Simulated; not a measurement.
# InCu2: convergence and cost

An exercise on one series of results from a longer session: the logs are not shown, and one member is left open.

Method: DFT PBE, scalar-relativistic, plane waves, PAW for the base; runs at other levels say so in their headings and inputs.

1 further run of the same task is left out (it didn't finish).

## The system as given

It takes space group P6_3/mmc (No. 194, hexagonal). The conventional cell has a = 4.294 Å, b = 4.294 Å, c = 5.233 Å, α = 90.00°, β = 90.00°, γ = 120.00°. In (site symmetry -6m2) is surrounded by 11 Cu at 2.48 to 2.80 Å. Around Cu (site symmetry -6m2) lie 5 In at 2.48 to 2.62 Å and 6 Cu at 2.80 Å. Cu (site symmetry -3m) is surrounded by 8 Cu at 2.62 to 2.80 Å and 6 In at 2.80 Å.

Coordinates:

```
In Cu
1.0
     4.29430    0.00000    0.00000
    -2.14715    3.71897    0.00000
     0.00000    0.00000    5.23280
In Cu
2 4
Direct
  0.33333 0.66667 0.75000
  0.66667 0.33333 0.25000
  0.33333 0.66667 0.25000
  0.66667 0.33333 0.75000
  0.00000 0.00000 0.00000
  0.00000 0.00000 0.50000
```

Source of the structure: the Crystallography Open Database. It is taken as it stands there.

Set-up of the first run:

Input file input.yaml:

```yaml
crystal:
  lattice:
    - [4.294298748, 0.0, 0.0]
    - [-2.147149374, 3.7189718072, 0.0]
    - [0.0, 0.0, 5.2328]
  atoms:
    - { symbol: In, position: [0.3333333333, 0.6666666667, 0.75] }
    - { symbol: In, position: [0.6666666667, 0.3333333333, 0.25] }
    - { symbol: Cu, position: [0.3333333333, 0.6666666667, 0.25] }
    - { symbol: Cu, position: [0.6666666667, 0.3333333333, 0.75] }
    - { symbol: Cu, position: [0.0, 0.0, 0.0] }
    - { symbol: Cu, position: [0.0, 0.0, 0.5] }
basis:
  ecutwfc: 420
kpoints:
  mp_grid: { grid: [6, 6, 4] }
hamiltonian:
  xc: pbe
scf:
  occupations: { method: gaussian, width: 0.1 }
output:
  forces: true
  stress: true
  eigenvalues: true
```

Among the steps run: Probe: one point at the start; Base run on a denser mesh; Functional: LDA; Functional set to PBEsol; Functional set to r2SCAN.

One of the session's tables, all rows but one given; the rest of the session is left out.

It belongs to the step «The sweep of the functional side by side». 

| functional | pressure (GPa) |
| --- | --- |
| PBE | ? |
| LDA | 1.7 |
| PBEsol | 6.8 |
| r2SCAN | 9.0 |

Q: Estimate the row for PBE from the others.

As computed: pressure (GPa): 14.1. In the column «pressure (GPa)» it is the highest.

Wall-clock times with 6 atoms in the input, where recorded: LDA single point, 18 s; PBEsol single point, 20 s; PBE single point (4 runs), 7 to 82 s each; r2SCAN single point, 42 s; PBE single point with spin-orbit coupling, 3.2 min. They ran on one thread (processor not recorded). Each time covers all that its run computed. The program was a development build.
